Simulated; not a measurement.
SnS, 2 atoms in the cell. The structure is cubic, space group Fm-3m (No. 225). The conventional cell has a = 5.951 Å, b = 5.951 Å, c = 5.951 Å, α = 90.00°, β = 90.00°, γ = 90.00°. Around Sn (site symmetry m-3m) lie 6 S at 2.98 Å. Around S (site symmetry m-3m) lie 6 Sn at 2.98 Å. Measurements of this composition are mostly on another form, of space group No. 62. The cell isn't the ideal one: volume scaled by 1.08.

```yaml
Program: an electronic-structure code
Task: single point
Functional: LDA
Potentials_or_basis: built-in PAW earlier set
Cutoff: 640 eV
Density_cutoff: 3200 eV
k_mesh: 8 × 8 × 8
Occupations: fermi-dirac, width 0.05 eV
Spin: no spin polarisation
Driver: calculator
```

Potentials or basis: built-in PAW earlier set.

Command:

```console
$ python run.py
```

Hardware: 2 threads of Arm Neoverse V2, on a shared host.

Problem. Estimate the wall time of this run.

Solution. It took 3.3 s on 2 threads of Arm Neoverse V2, on a shared host, peak memory 0.51 GiB. Counts: scf iterations 8, plane waves 1917, k points 60, bands 18, engine runs 1.
